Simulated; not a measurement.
A plane-wave DFT run (scalar-relativistic PAW potentials unless the input names others): input and command.

```yaml
crystal:
  lattice:
    - [3.658963033, 0.0, 0.0]
    - [0.0, 3.658963033, 0.0]
    - [0.0, 0.0, 8.1977019517]
  atoms:
    - { symbol: Zr, position: [0.0, 0.5, 0.2637472975] }
    - { symbol: Zr, position: [0.5, 0.0, 0.7362527025] }
    - { symbol: Ge, position: [0.0, 0.0, 0.0] }
    - { symbol: Ge, position: [0.5, 0.5, 0.0] }
    - { symbol: Se, position: [0.0, 0.5, 0.6193924701] }
    - { symbol: Se, position: [0.5, 0.0, 0.3806075299] }
basis:
  ecutwfc: 420
kpoints:
  mp_grid: { grid: [10, 10, 4] }
hamiltonian:
  xc: pbe
scf:
  occupations: { method: gaussian, width: 0.1 }
  algorithm: direct_min
output:
  forces: true
  eigenvalues: true
  stress: true
```

```bash
dft run input.yaml --threads 1 --pin off --max-ram 2560MiB --backend cpu --events-out ev --progress --plain --runs-dir out
```

Abridged log:
```
Basis set: ecut = 420 eV, 2147 PW (Γ), exchange–correlation on 50×50×120 points (8 copies of the dense FFT grid, shifted against one another)
Bands: 51, of which v1, the nominal top of the filled ones, is band 42 counted from 1 (41 counted from 0)
Symmetry: 16 space group operations
k-points: 63 of 400
SCF iter   1: F=—  HF=-27901.938907 eV  |F-HF|=—  |Δ(HF+E_count)|=         —  Δρ=4.18e-3  dr2=3.45e-2  ethr=1.77e-3  ⟨swp⟩=5.9  Hψ=12441  notcnv=0
SCF iter   2: F=—  HF=-27901.945981 eV  |F-HF|=—  |Δ(HF+E_count)|=   7.07e-3  Δρ=2.59e-3  dr2=1.62e-2  ethr=4.11e-5  ⟨swp⟩=4.1  Hψ=8255  notcnv=0  defer=1
SCF iter   3: F=—  HF=-27901.941960 eV  |F-HF|=—  |Δ(HF+E_count)|=   4.02e-3  Δρ=2.56e-4  dr2=1.01e-4  ethr=9.29e-8  ⟨swp⟩=4.2  Hψ=16135  notcnv=0
SCF iter   4: F=—  HF=-27901.941904 eV  |F-HF|=—  |Δ(HF+E_count)|=   5.63e-5  Δρ=1.93e-5  dr2=4.31e-7  ethr=9.29e-8  ⟨swp⟩=3.0  Hψ=6440  notcnv=0
SCF iter   5: F=—  HF=-27901.941904 eV  |F-HF|=—  |Δ(HF+E_count)|=   5.04e-7  Δρ=5.28e-6  dr2=3.46e-8  ethr=5.13e-10  ⟨swp⟩=4.2  Hψ=10267  notcnv=0
SCF iter   6: F=-27901.941904 eV  HF=-27901.941904 eV  |F-HF|=9.48e-9  |Δ(HF+E_count)|=   3.34e-8  Δρ=1.82e-6  dr2=2.39e-9  ethr=4.12e-11  ⟨swp⟩=4.0  Hψ=9313  notcnv=0
SCF 1 converged in 6 iterations: F = -27901.941904 eV  dr2 = 2.39e-9
  Residual-converged pass: ⟨swp⟩=2.1  Hψ=5707  notcnv=0  max |occ|·‖R‖ = 6.6e-6 eV (tolerance 6.7e-6 eV) dr2=2.43e-9  dr2_onsite=8.73e-9  max |Δocc| = 7.5e-10
SCF converged after 6 iterations
Stability not checked: this state was not tested for a lower state beside it, because a direct minimisation reached the state, and no test of it is asked (direct_minimisation; see scf.lower_state_search)
Free energy (F): -27901.941904 eV
Harris-Foulkes:  -27901.941904 eV  (|F-HF|=9.48e-9)
Internal energy: -27901.935490 eV  (E = F + TS)
E sigma→0 (E₀):  -27901.938697 eV
Entropy (-TS):   -0.006415 eV (-1.069 meV/atom)
Fermi energy:    14.809713 eV
--- Forces (eV/Å), atoms counted from 1 ---
  atom   1  Zr     0.00000000     0.00000000     0.00165444
  atom   2  Zr     0.00000000     0.00000000    -0.00165444
  atom   3  Ge     0.00000000     0.00000000     0.00000000
  atom   4  Ge     0.00000000     0.00000000     0.00000000
  atom   5  Se     0.00000000     0.00000000    -0.00609503
  atom   6  Se     0.00000000     0.00000000     0.00609503
--- Stress (GPa, compression-positive) ---
        7.442221       0.000000       0.000000
        0.000000       7.442221       0.000000
        0.000000       0.000000       7.356420
  P = ⅓ Tr σ = 7.4136 GPa (74.136 kbar)
```

Apart from outputs, empty bands and the relaxation, which only the reference makes, the input differs from a reference run on usual settings in scf.algorithm: not typed → "direct_min". The reference, at the same geometry, ended its own course with pressure 7.41 GPa, largest force 0.006 eV/Å, no gap on the mesh. This run converged in 6 SCF iterations with an energy at zero smearing within 0.01 meV/atom of the reference's, pressure 7.41 GPa, largest force 0.006 eV/Å, no gap on the mesh.

It took 2.1 min on 1 thread of Arm Neoverse V1, on a shared host, peak memory 1.1 GiB.